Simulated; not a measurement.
Density of states of HfRu (Pm-3m, a = 3.231 Å, b = 3.231 Å, c = 3.231 Å, α = 90.00°, β = 90.00°, γ = 90.00°), in states per eV and primitive cell, averaged over bins of 0.5 eV. All numbers below come from DFT r2SCAN, scalar-relativistic, plane waves, PAW.

Settings: cutoff 500 eV, Γ-centred mesh 14×14×14 on the computed 2-atom cell, Gaussian smearing of 0.10 eV; no spin polarisation.

The cell is relaxed at this level. The states (both spins) are summed by tetrahedra on a 21×21×21 mesh at the self-consistent density. Energies are bin centres; the table starts no lower than −8 eV and ends at 6 eV, or lower where the solved bands end.

It is a metal at this level.

| E − E_F (eV) | total | Ru 4d | Hf 5d | Ru 5s | Hf 6s |
| --- | --- | --- | --- | --- | --- |
| -7.80 | 0.09 | 0.00 | 0.00 | 0.04 | 0.04 |
| -7.30 | 0.14 | 0.00 | 0.00 | 0.06 | 0.06 |
| -6.80 | 0.19 | 0.00 | 0.01 | 0.08 | 0.08 |
| -6.30 | 0.26 | 0.01 | 0.02 | 0.10 | 0.11 |
| -5.80 | 0.37 | 0.04 | 0.04 | 0.12 | 0.15 |
| -5.30 | 1.19 | 0.45 | 0.27 | 0.17 | 0.26 |
| -4.80 | 2.00 | 0.95 | 0.57 | 0.15 | 0.27 |
| -4.30 | 2.50 | 1.49 | 0.72 | 0.15 | 0.10 |
| -3.80 | 1.89 | 1.10 | 0.61 | 0.10 | 0.03 |
| -3.30 | 3.72 | 2.84 | 0.77 | 0.04 | 0.01 |
| -2.80 | 2.91 | 2.16 | 0.63 | 0.05 | 0.01 |
| -2.30 | 3.66 | 2.77 | 0.61 | 0.14 | 0.06 |
| -1.80 | 2.67 | 1.76 | 0.62 | 0.09 | 0.11 |
| -1.30 | 1.52 | 0.86 | 0.41 | 0.05 | 0.10 |
| -0.80 | 0.51 | 0.18 | 0.17 | 0.03 | 0.06 |
| -0.30 | 0.37 | 0.12 | 0.15 | 0.02 | 0.03 |
| 0.20 | 0.49 | 0.23 | 0.20 | 0.01 | 0.01 |
| 0.70 | 1.71 | 0.92 | 0.63 | 0.07 | 0.03 |
| 1.20 | 2.37 | 0.93 | 1.16 | 0.08 | 0.09 |
| 1.70 | 2.69 | 0.77 | 1.67 | 0.06 | 0.04 |
| 2.20 | 2.82 | 0.66 | 1.81 | 0.16 | 0.03 |
| 2.70 | 1.52 | 0.25 | 1.15 | 0.05 | 0.02 |
| 3.20 | 1.16 | 0.15 | 0.91 | 0.03 | 0.02 |
| 3.70 | 0.79 | 0.11 | 0.58 | 0.03 | 0.03 |
| 4.20 | 0.78 | 0.12 | 0.56 | 0.03 | 0.03 |
| 4.70 | 1.58 | 0.21 | 1.23 | 0.03 | 0.04 |
| 5.20 | 1.97 | 0.30 | 1.51 | 0.03 | 0.05 |

The columns after the total are the main Löwdin projections on the occupied valence shells of the potentials; 1 other is left out. The rest of the total lies in those, in shells that are empty in the free atom, which aren't projected, and between the atoms.

Spin-orbit coupling is left out, which matters for the bands of heavy elements.

Cost: 1 run of about 0.59 core-minutes, on Arm Neoverse V2 (shared hosts).